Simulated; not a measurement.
# AlN: the effect of functional

AlN:

```xyz
4
Lattice="3.1540 0.0000 0.0000 -1.5770 2.7314 0.0000 0.0000 0.0000 5.0465" Properties=species:S:1:pos:R:3 pbc="T T T"
Al    1.5770    0.9105    2.5233
Al    0.0000    1.8209    0.0000
N     1.5770    0.9105    4.4410
N     0.0000    1.8209    1.9177
```

The cell isn't the ideal one: volume scaled by 1.04.

Alike in all runs:

| Item | Value |
| --- | --- |
| Program | unnamed code |
| Task | single point |
| Potentials or basis | all-electron LAPW, scalar-relativistic |
| Basis error allowed | 0.002 eV/atom |
| k mesh | 10 × 10 × 6 |
| Occupations | fermi-dirac, width 0.05 eV |
| Spin | no spin polarisation |

```csv
functional,cutoff,gap on the mesh (eV),pressure (GPa),largest force (eV/Å)
LDA,337 eV (chosen from the basis error),3.90,-11.6,0.09
PBEsol,336 eV (chosen from the basis error),3.81,-7.2,0.10
r2SCAN,336 eV (chosen from the basis error),?,?,?
```

**Question.** What does the run with functional r2SCAN give?

**Answer.** gap on the mesh 4.53 eV; pressure -8.4 GPa; largest force 0.09 eV/Å.

A k mesh can miss the band edges.

Wall times with 4 atoms in the input: PBEsol single point, 20 s; r2SCAN single point, 22 s; LDA single point, 23 s. They ran on 2 threads of AMD EPYC 7R43 (Zen 3). This isn't a like-for-like benchmark. The hosts were shared, and the program was a development build.
